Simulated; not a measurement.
# Sensitivity of the gradients in CaF2 with Sr replacing Ca to the input

Cell: a supercell of CaF2 (fluorite type, Fm-3m) built from a measured structure from the Crystallography Open Database (COD), with all atoms left at the host's positions.

Space group Fm-3m (No. 225); a = 10.9240 Å.

```csv
site,Wyckoff,site symmetry,x,y,z
Sr,4a,m-3m,0.0000,0.0000,0.0000
Ca2,24d,m.mm,0.2500,0.2500,0.0000
Ca8,4b,m-3m,0.5000,0.5000,0.5000
F9,32f,.3m,0.1250,0.1250,0.1250
F12,32f,.3m,0.6250,0.3750,0.3750
```

One atom of each set is listed; the run and its k-mesh use a cell of 24 atoms with edges of 7.72, 7.72, 7.72 Å.

Reference run. Computed with an electronic-structure code: DFT, PBE, plane waves and PAW, scalar-relativistic, 420 eV cutoff, Γ-centred 3×3×3 k-points, Fermi–Dirac smearing 0.01 eV.

**Question.** The input is changed as follows: `kpoints.mp_grid.grid`: [3, 3, 3] → [2, 2, 2]; `hamiltonian.pseudopotentials`: {kind: paw} → {kind: paw, source: jth}. What happens to V_zz (10²¹ V/m²) and η?

**Answer.** 

```tsv
site	V_zz reference	η reference	V_zz changed	η changed
Sr	0.00	–	0.00	–
Ca2	-0.062	0.48	-0.063	0.48
F9	-1.18	0.00	-1.18	0.00
F12	-0.036	0.00	-0.036	0.00
```

No V_zz moves by more than 0.01. Other sites without a gradient aren't listed. The cutoff that the program takes moves with it, from 420 to 1500 eV. The changed run reads another set of PAW files. SCF iterations: 8 and 10. New warnings: radial quadrature taken. In the changed run the k-mesh is coarser than the standard one, yet the gradients stay close to the reference.

On the reference run: The defect repeats with the cell of 24 atoms, so it feels its images: sites between two images don't show the values beside a lone defect, and zeros or small values of η there can come from the images' arrangement. Without spin–orbit coupling (the program notes it for Sr) the gradients can shift by some per cent, and by up to a factor of two, as the program warns. The neighbours have not yet relaxed around the defect (largest force 0.74 eV/Å), so a real crystal will differ.

Timing: of two timed runs behind this (inputs of 24 atoms), the shorter needed 10 s of wall time and the longer 34 s, on one thread of Intel Xeon 6975P-C (Granite Rapids). Launch command: `dft run input.yaml --threads 1 --pin off --max-ram 2560MiB --backend cpu --events-out ev --progress --plain --runs-dir out`. The machines were shared, so the times are rough. The program was a development build.
